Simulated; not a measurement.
Crystal: TaCuN2.

```xyz
4
Lattice="1.5680 0.9053 5.8127 -1.5680 0.9053 5.8127 0.0000 -1.8106 5.8127" Properties=species:S:1:pos:R:3 pbc="T T T"
Ta    0.0000    0.0000    8.7190
Cu    0.0000    0.0000    0.0000
N     0.0000    0.0000   15.3629
N     0.0000    0.0000    2.0751
```

Base run:

| Quantity | Value |
| --- | --- |
| Program | unnamed code |
| Functional | LDA |
| Potentials or basis | all-electron LAPW, scalar-relativistic |
| Cutoff | 415 eV (chosen from the basis error) |
| Basis error allowed | 0.002 eV/atom |
| k mesh | 10 × 10 × 10 |
| Occupations | fermi-dirac, width 0.05 eV |
| Spin | no spin polarisation |

Its results: band gap on the k mesh 0.92 eV, indirect (least direct gap 1.37 eV); pressure 12.3 GPa; largest force 6.284 eV/Å.

Question: The run is repeated on the same cell with these changes: functional from LDA to PBEsol. What comes out?

Answer: Band gap on the k mesh 0.94 eV, indirect (least direct gap 1.38 eV); pressure 17.3 GPa; largest force 6.382 eV/Å.

PBEsol binds less tightly than LDA, so the same cell stands under more pressure.

Caveats: spin-orbit coupling is left out, which moves the levels of the heavy elements; forces of over 1 eV/Å show positions far from the minimum, so gaps and moduli don't describe the material at rest.

A k mesh can miss the band edges.

Wall time of the runs with 4 atoms in the input: PBEsol band structure, 67 s; LDA band structure, 71 s. They ran on 2 threads of Arm Neoverse V2. Launch command: `dft run input.yaml --threads 2 --pin off --max-ram 8192MiB --backend cpu --events-out ev --progress --plain --runs-dir out`. This isn't a like-for-like benchmark. The hosts were shared with other jobs. The program was a development build.
